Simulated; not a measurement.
Cs₂LiYCl₆: Cl-37 NMR of the central transition

Cell: a structure deposited in the COD, its atoms then relaxed with PBE in this cell.

```cif
data_Cs2LiYCl6
_symmetry_space_group_name_H-M 'Fm-3m'
_symmetry_Int_Tables_number 225
_cell_length_a 10.4857
_cell_length_b 10.4857
_cell_length_c 10.4857
_cell_angle_alpha 90.000
_cell_angle_beta 90.000
_cell_angle_gamma 90.000
loop_
_atom_site_label
_atom_site_type_symbol
_atom_site_symmetry_multiplicity
_atom_site_Wyckoff_symbol
_atom_site_fract_x
_atom_site_fract_y
_atom_site_fract_z
Cs Cs 8 c 0.2500 0.2500 0.2500
Li Li 4 b 0.5000 0.5000 0.5000
Y Y 4 a 0.0000 0.0000 0.0000
Cl Cl 24 e 0.2512 0.5000 0.5000
```

One atom of each set is listed; the run and its k-mesh use a cell of 10 atoms with edges of 7.41, 7.41, 7.41 Å.

The numbers come from a DFT calculation (PBE, plane waves and PAW, scalar-relativistic, 420 eV cutoff, Γ-centred 5×5×5 k-points, Fermi–Dirac smearing 0.02 eV).

Cl-37 has I = 3/2 and Q = -63.93 mb (Pyykkö 2018); at 16.4 T its Larmor frequency is ν₀ = 57.0 MHz. Only the quadrupole interaction is simulated: positions count from each site's isotropic chemical shift, and shift anisotropy, dipolar and J coupling are left out.

**Question.** Simulate the second-order pattern (static powder, Gaussian broadening 5 kHz) of site Cl (1 Li at 2.61 Å, 1 Y at 2.63 Å, angle 180°).

**Answer.** The calculation gives C_Q = -7.69 MHz and η = 0.00, so ν_Q = 3.84 MHz and the centre of gravity lies at -455 ppm (-25.9 kHz).

```tsv
offset (kHz)	height
-95.3	0
-91.3	6
-87.4	67
-83.5	100
-79.6	66
-75.7	51
-71.8	43
-67.8	39
-63.9	36
-60.0	33
-56.1	32
-52.2	30
-48.3	29
-44.4	28
-40.4	27
-36.5	27
-32.6	26
-28.7	26
-24.8	25
-20.9	26
-16.9	25
-13.0	25
-9.1	25
-5.2	25
-1.3	24
2.6	20
6.5	20
10.5	21
14.4	22
18.3	22
22.2	24
26.1	25
30.0	28
34.0	31
37.9	36
41.8	46
45.7	71
49.6	48
53.5	4
57.4	0
```

An axis of threefold or higher order runs through Cl, so V_zz lies along it and η is zero.

Without spin–orbit coupling (the program notes it for Y) the gradients can shift by some per cent, and by up to a factor of two, as the program warns.

Cost: a run of the calculation behind this (10 atoms in its input) needed 22 s of wall time on one thread of Arm Neoverse V2. The command was `dft run input.yaml --threads 1 --pin off --max-ram 2560MiB --backend cpu --events-out ev --progress --plain --runs-dir out`. The host was shared with other jobs. The program was a development build.
